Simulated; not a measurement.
Write a Python script for the Python package of the program (0.2.0) that makes a displacement scan with seeded SCF runs of RbCaH3, space group Pm-3m. Level of theory (first run): PBEsol, PAW, cutoff 463 eV, 3×3×3 k-points, fixed occupations.

```cif
data_structure
_symmetry_space_group_name_H-M 'P 1'
_symmetry_Int_Tables_number 1
_cell_length_a 4.5470
_cell_length_b 4.5470
_cell_length_c 4.5470
_cell_angle_alpha 90.000
_cell_angle_beta 90.000
_cell_angle_gamma 90.000
_cell_volume 94.01
loop_
_atom_site_label
_atom_site_type_symbol
_atom_site_fract_x
_atom_site_fract_y
_atom_site_fract_z
_atom_site_occupancy
Rb1 Rb 0.00000 0.00000 0.00000 1
Ca1 Ca 0.50000 0.50000 0.50000 1
H1 H 0.00000 0.50000 0.50000 1
H2 H 0.50000 0.00000 0.50000 1
H3 H 0.50000 0.50000 0.00000 1
```

`walk_rbcah3.py`
```python
"""Move one atom of RbCaH3 step by step, each SCF seeded by the last."""

import dft
import numpy as np
import pandas as pd


def main() -> None:
    vectors = np.array([
        [4.547, 0.0, 0.0],
        [0.0, 4.547, 0.0],
        [0.0, 0.0, 4.547],
    ])
    crystal = (
        dft.Lattice.of(vectors)
        .atom("Rb", (0.0, 0.0, 0.0))
        .atom("Ca", (0.5, 0.5, 0.5))
        .atom("H", (0.0, 0.5, 0.5))
        .atom("H", (0.5, 0.0, 0.5))
        .atom("H", (0.5, 0.5, 0.0))
    )

    start = np.array(crystal.resolved().sites[4].position)
    previous, rows = None, []
    for step in range(4):
        target = start + step * 0.005 * np.eye(3)[0]
        setup = (
            crystal.move(4, to=target).calculation()
            .pseudopotentials("paw")
            .basis(34 * dft.Ry)
            .kpoints(mesh=(3, 3, 3), center="gamma")
            .functional("pbesol")
            .occupations("fixed")
            .forces()
        )
        session = setup.session()
        if previous is not None:
            session.seed_next_step(previous)
        previous = session.plan(retain="wavefunctions").execute()
        summary = previous.report
        shift = float(np.linalg.norm((target - start) @ np.array(summary["lattice"]["cell_ang"])))
        rows.append((step, shift, summary["lagrangian_ev"], float(np.linalg.norm(summary["forces_ev_ang"][4])), summary["n_iterations"], summary["n_symmetry_ops"]))
    rows = [(row[0], row[1], 1000 * (row[2] - rows[0][2]), *row[3:]) for row in rows]
    print(pd.DataFrame(rows, columns=["step", "moved A", "dE meV", "force on it eV/A", "iterations", "symmetry operations"]).round(4).to_string(index=False))


if __name__ == "__main__":
    main()
```

Running `python walk_rbcah3.py` prints:
```text
 step  moved A  dE meV  force on it eV/A  iterations  symmetry operations
    0   0.0000  0.0000            0.0000           6                   48
    1   0.0227  0.1546            0.0136           5                    4
    2   0.0455  0.6192            0.0272           5                    4
    3   0.0682  1.3953            0.0410           5                    4
```

The k-point mesh is coarse, and energy and stress weren't tested for convergence. The starting cell is as deposited in a crystallographic database; the results hold for this polymorph, which needn't be the stable one. The first step keeps the crystal's symmetry; the moved atom lowers it. By the engine's processor time: 4 s on 1 thread of Intel(R) Xeon(R) Processor @ 2.30GHz (shared host), peak memory 0.66 GiB.
